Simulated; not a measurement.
Input and command of a calculation (plane waves; scalar-relativistic PAW potentials unless the input names others):

```yaml
crystal:
  lattice:
    - [0.0, 2.7936375, 2.7936375]
    - [2.7936375, 0.0, 2.7936375]
    - [2.7936375, 2.7936375, 0.0]
  atoms:
    - { symbol: Al, position: [0.0, 0.0, 0.0] }
    - { symbol: P, position: [0.75, 0.75, 0.75] }
basis:
  ecutwfc: 420
kpoints:
  mp_grid: { grid: [8, 8, 8] }
hamiltonian:
  xc: lda
scf:
  occupations: { method: gaussian, width: 0.05 }
  mixing: { algorithm: anderson, beta: 0.001, ndim: 1 }
  max_iter: 75
output:
  forces: true
  eigenvalues: true
  stress: true
```

```bash
dft run input.yaml --threads 1 --pin off --max-ram 2560MiB --backend cpu --events-out ev --progress --plain --runs-dir out
```

Abridged log:
```
Basis set: ecut = 420 eV, 869 PW (Γ)
Bands: 8, of which v1, the nominal top of the filled ones, is band 4 counted from 1 (3 counted from 0)
Symmetry: 24 space group operations
k-points: 29 of 512 (time reversal used)
SCF iter   1: F=—  HF=-1239.970274 eV  |F-HF|=—  |Δ(HF+E_count)|=         —  Δρ=4.47e-3  dr2=9.96e-3  ethr=1.77e-3  ⟨swp⟩=6.3  Hψ=2210  notcnv=0
SCF iter   2: F=—  HF=-1239.970235 eV  |F-HF|=—  |Δ(HF+E_count)|=   3.84e-5  Δρ=4.48e-3  dr2=1.02e-2  ethr=1.25e-4  ⟨swp⟩=1.9  Hψ=536  notcnv=0
SCF iter   3: F=—  HF=-1239.970240 eV  |F-HF|=—  |Δ(HF+E_count)|=   4.65e-6  Δρ=4.47e-3  dr2=1.02e-2  ethr=1.25e-4  ⟨swp⟩=1.1  Hψ=234  notcnv=0
SCF iter   4: F=—  HF=-1239.970236 eV  |F-HF|=—  |Δ(HF+E_count)|=   3.89e-6  Δρ=4.47e-3  dr2=1.02e-2  ethr=1.25e-4  ⟨swp⟩=1.1  Hψ=235  notcnv=0
SCF iter   5: F=—  HF=-1239.970228 eV  |F-HF|=—  |Δ(HF+E_count)|=   7.86e-6  Δρ=4.46e-3  dr2=1.01e-2  ethr=1.25e-4  ⟨swp⟩=1.2  Hψ=240  notcnv=0
SCF iter   6: F=—  HF=-1239.970220 eV  |F-HF|=—  |Δ(HF+E_count)|=   7.85e-6  Δρ=4.46e-3  dr2=1.01e-2  ethr=1.25e-4  ⟨swp⟩=1.1  Hψ=240  notcnv=0
SCF iter   7: F=—  HF=-1239.970201 eV  |F-HF|=—  |Δ(HF+E_count)|=   1.91e-5  Δρ=4.45e-3  dr2=1.01e-2  ethr=1.25e-4  ⟨swp⟩=1.1  Hψ=235  notcnv=0
SCF iter   8: F=—  HF=-1239.970196 eV  |F-HF|=—  |Δ(HF+E_count)|=   4.93e-6  Δρ=4.45e-3  dr2=1.01e-2  ethr=1.25e-4  ⟨swp⟩=1.1  Hψ=236  notcnv=0
   ...
SCF iter  29: F=—  HF=-1239.970030 eV  |F-HF|=—  |Δ(HF+E_count)|=   6.27e-6  Δρ=4.36e-3  dr2=9.63e-3  ethr=1.21e-4  ⟨swp⟩=1.0  Hψ=232  notcnv=0
SCF iter  30: F=—  HF=-1239.970024 eV  |F-HF|=—  |Δ(HF+E_count)|=   6.09e-6  Δρ=4.36e-3  dr2=9.62e-3  ethr=1.20e-4  ⟨swp⟩=1.1  Hψ=234  notcnv=0
SCF iter  31: F=—  HF=-1239.970018 eV  |F-HF|=—  |Δ(HF+E_count)|=   5.90e-6  Δρ=4.35e-3  dr2=9.59e-3  ethr=1.20e-4  ⟨swp⟩=1.0  Hψ=232  notcnv=0
SCF iter  32: F=—  HF=-1239.970007 eV  |F-HF|=—  |Δ(HF+E_count)|=   1.09e-5  Δρ=4.35e-3  dr2=9.57e-3  ethr=1.25e-5  ⟨swp⟩=1.7  Hψ=905  notcnv=0
Mixer restart at iter 32: flushing history
iteration 32: the SCF's residuals had fallen too slowly under its mixing. It goes on by minimising its free energy, and can end on another state than longer mixing would; under `scf.algorithm: density_mixing` no SCF does so, but by `scf.convergence.dm_fallback`
SCF iter  33: F=—  HF=-1239.967530 eV  |F-HF|=—  |Δ(HF+E_count)|=   2.48e-3  Δρ=8.74e-4  dr2=5.74e-4  ethr=1.25e-5  ⟨swp⟩=3.3  Hψ=3102  notcnv=0
SCF iter  34: F=—  HF=-1239.967322 eV  |F-HF|=—  |Δ(HF+E_count)|=   2.08e-4  Δρ=7.01e-5  dr2=1.85e-6  ethr=7.17e-6  ⟨swp⟩=3.2  Hψ=1449  notcnv=0
SCF iter  35: F=-1239.967321 eV  HF=-1239.967321 eV  |F-HF|=3.72e-9  |Δ(HF+E_count)|=   1.03e-6  Δρ=3.83e-6  dr2=6.93e-9  ethr=1.25e-9  ⟨swp⟩=4.0  Hψ=901  notcnv=0
SCF iter  36: F=-1239.967321 eV  HF=-1239.967321 eV  |F-HF|=3.72e-9  |Δ(HF+E_count)|=  3.64e-12  Δρ=3.83e-6  dr2=6.93e-9  ethr=8.66e-11  ⟨swp⟩=2.7  Hψ=934  notcnv=0
SCF 1 converged in 36 iterations: F = -1239.967321 eV  dr2 = 6.93e-9
SCF converged after 36 iterations
Free energy (F): -1239.967321 eV
Harris-Foulkes:  -1239.967321 eV  (|F-HF|=3.72e-9)
Internal energy: -1239.967321 eV  (E = F + TS)
E sigma→0 (E₀):  -1239.967321 eV
Fermi energy:    5.007035 eV
--- Forces (eV/Å), atoms counted from 1 ---
  atom   1  Al     0.00000000     0.00000000     0.00000000
  atom   2  P      0.00000000     0.00000000     0.00000000
--- Stress (GPa, compression-positive) ---
       -6.319569       0.000000       0.000000
        0.000000      -6.319569       0.000000
        0.000000       0.000000      -6.319569
  P = ⅓ Tr σ = -6.3196 GPa (-63.196 kbar)
```

One setting here is unusual or wrong in general: mixing far too weak (scf.mixing: not typed → {"algorithm": "anderson", "beta": 0.001, "ndim": 1}). For this cell it did little harm to the result: the run converged in 36 SCF iterations (reference: 6) with an energy at zero smearing within 0.01 meV/atom of the reference's, pressure -6.32 GPa, largest force 0.000 eV/Å, gap on the mesh 1.57 eV. A reference run from the same start on usual settings converged with pressure -6.32 GPa, largest force 0.000 eV/Å, gap on the mesh 1.57 eV.

Time: 6 s on 1 thread of AMD EPYC (Zen 3), with other jobs on the host, peak memory 0.3 GiB.